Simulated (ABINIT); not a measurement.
NbRu3:

```
CELL_PARAMETERS angstrom
3.88511 0.00000 0.00000
0.00000 3.88511 0.00000
0.00000 0.00000 3.88511
ATOMIC_POSITIONS crystal
Ru 0.50000 0.00000 0.50000
Ru 0.50000 0.50000 0.00000
Ru 0.00000 0.50000 0.50000
Nb 0.00000 0.00000 0.00000
```

The cell comes from a database or a generator and needn't be the stable form of this composition.

* Program: ABINIT 10.8.3 (patched build)
* Task: single point
* Functional: PBE
* Potentials or basis: JTH PAW PBE v2.0
* Cutoff: 435 eV
* k mesh: 7 × 7 × 7
* Occupations: fermi-dirac, width 0.05 eV
* Spin: no spin polarisation

On this cell: pressure 1.6 GPa; largest force zero by symmetry; band gap on the k mesh none (metal or under the smearing width).

The same run follows on a disturbed copy (atoms moved at random, drawn with an rms of 0.05 Å):

```
CELL_PARAMETERS angstrom
3.88511 0.00000 0.00000
0.00000 3.88511 0.00000
0.00000 0.00000 3.88511
ATOMIC_POSITIONS crystal
Ru 0.49800 0.99924 0.49832
Ru 0.50526 0.50750 0.98944
Ru 0.99409 0.49749 0.48951
Nb 0.00130 0.97752 0.99696
```

Problem. What changes?

Solution. The energy (extrapolated to zero smearing) moves by +13.0 meV/atom; pressure 2.2 GPa; largest force 0.761 eV/Å; band gap on the k mesh none (metal or under the smearing width).

Forces on the atoms (eV/Å):
```
Ru   0.021  0.130 -0.199
Ru  -0.255 -0.632  0.125
Ru   0.213 -0.254  0.160
Nb   0.021  0.756 -0.086
```

Stress tensor (GPa, compression positive):
```
 2.23  0.21 -0.03
 0.21  2.21 -0.33
-0.03 -0.33  2.22
```

Of two timed runs behind this (PBE single point; inputs of 4 atoms), the shorter needed 38 s of wall time and the longer 6.5 min, on one thread of Arm Neoverse V2. Launch command: `abinit run.abi > log 2>&1`. The hosts were shared with other jobs, which can slow a run.
